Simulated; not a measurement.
## Mo2C: a ladder of calculations

Cell of run 1: a structure deposited in the COD, atoms as given.

Space group Pbcn (No. 60); a = 4.7350, b = 6.0250, c = 5.2100 Å.

| site | Wyckoff | site symmetry | x | y | z |
| --- | --- | --- | --- | --- | --- |
| Mo | 8d | 1 | 0.2450 | 0.1250 | 0.0830 |
| C | 4c | .2. | 0.0000 | 0.3750 | 0.2500 |

One atom of each set is listed.

Relaxed positions (PBE, cell held):

Mo (0.2455, 0.1221, 0.0796)
C (0.0000, 0.3770, 0.2500)

All runs are DFT with the program (plane waves and PAW, scalar-relativistic unless spin–orbit coupling is named, Γ-centred meshes, Fermi–Dirac smearing where given) in this cell.

Run 1: PBE, atoms as given; 420 eV, 9×7×9 k-points, smearing 0.02 eV.
Run 2: PBE, atoms relaxed; 420 eV, 9×7×9 k-points, smearing 0.05 eV.
Run 3: r2SCAN, at the relaxed atoms; 500 eV, 9×7×9 k-points, smearing 0.05 eV.
Run 4: PBE with spin–orbit coupling, at the relaxed atoms; 420 eV, 9×7×9 k-points, smearing 0.05 eV.
Run 5: LDA, at the relaxed atoms; 420 eV, 9×7×9 k-points, smearing 0.05 eV.
Run 6: PBEsol, at the relaxed atoms; 420 eV, 9×7×9 k-points, smearing 0.05 eV.

| run | Mo V_zz (η) | C V_zz (η) |
| --- | --- | --- |
| 1 | -6.60 (0.39) | 0.22 (0.31) |
| 2 | -5.89 (0.54) | -0.21 (0.89) |
| 3 | -6.23 (0.55) | -0.21 (0.81) |
| 4 | -5.85 (0.54) | -0.21 (0.90) |
| 5 | ? | ? |
| 6 | -5.80 (0.54) | -0.21 (0.89) |

V_zz in 10²¹ V/m².

(1) Estimate the row of run 5.

## Answers

(1) Mo: -5.96 (0.54); C: -0.21 (0.92). It lies nearest to run 2, from whose tensors on these sites it differs by 0.10 at most (largest principal value of the difference, on Mo). Taken one at a time, the positions of the atoms (as given or relaxed) move the tensors on these sites by up to 0.78 (largest principal value of the change, on Mo), the functional (between the two that differ most) by 0.44 (Mo), spin–orbit coupling by 0.06 (Mo). Without a gap such differences can lie within the error of the k-mesh, so this order isn't firm. On some sites the largest principal value moves to another axis from run to run, and the sign of V_zz can flip with it.

In runs 1, 2, 3, 4, 5, 6 there is no gap above 0.1 eV, so the gradients can move by 10 % or more with the k-mesh. In run 1 the atoms aren't at the calculated equilibrium (largest force 0.56 eV/Å). The cell isn't the equilibrium one in run 5 (calculated pressure -10 GPa), and the entry's cell may itself be off.

Time and hardware: 6 timed runs behind this (inputs of 12 atoms) took 10 to 98 s of wall time each (median 15 s), on 4 threads of Intel Xeon 6975P-C (Granite Rapids). Launch command: `dft run input.yaml --threads 4 --pin off --max-ram 8192MiB --backend cpu --events-out ev --progress --plain --runs-dir out`. The hosts were shared, and the program was a development build.
